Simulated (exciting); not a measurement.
A run of exciting sodium:

File input.xml:

```xml
<input>
  <title>TiSi</title>
  <structure speciespath="./" tshift="false">
    <crystal scale="1">
      <basevect>7.178973171421 0.000000000000 0.000000000000</basevect>
      <basevect>0.000000000000 3.414162520183 4.043033138840</basevect>
      <basevect>0.000000000000 -3.414162520183 4.043033138840</basevect>
    </crystal>
    <species speciesfile="Ti.xml" rmt="2">
      <atom coord="0.000000000000 0.044836000000 0.044836000000"/>
    </species>
    <species speciesfile="Si.xml" rmt="2">
      <atom coord="0.500000000000 0.556664000000 0.556664000000"/>
    </species>
  </structure>
  <groundstate do="fromscratch" ngridk="7 10 10" rgkmax="9" gmaxvr="14" lmaxapw="10" lmaxmat="10" lmaxvr="8" xctype="GGA_PBE_R" stype="Gaussian" swidth="0.00183747" nempty="14" ValenceRelativity="iora*" epsengy="1e-05" epspot="1e-05" maxscl="60" tforce="true" outputlevel="low"/>
</input>
```

Potentials or basis: all-electron LAPW+lo, shipped species files, valence relativity iora*.

Command:

```console
$ OMP_NUM_THREADS=1 exciting_smp
```

Hardware: 1 thread of Intel(R) Xeon(R) 6975P-C (Granite Rapids) (shared host).

Question: How long does it take, and how much memory?

Answer: Run time: 3.7 min on 1 thread of Intel(R) Xeon(R) 6975P-C (Granite Rapids) (shared host), peak memory 0.14 GiB. Counts: scf iterations 14.
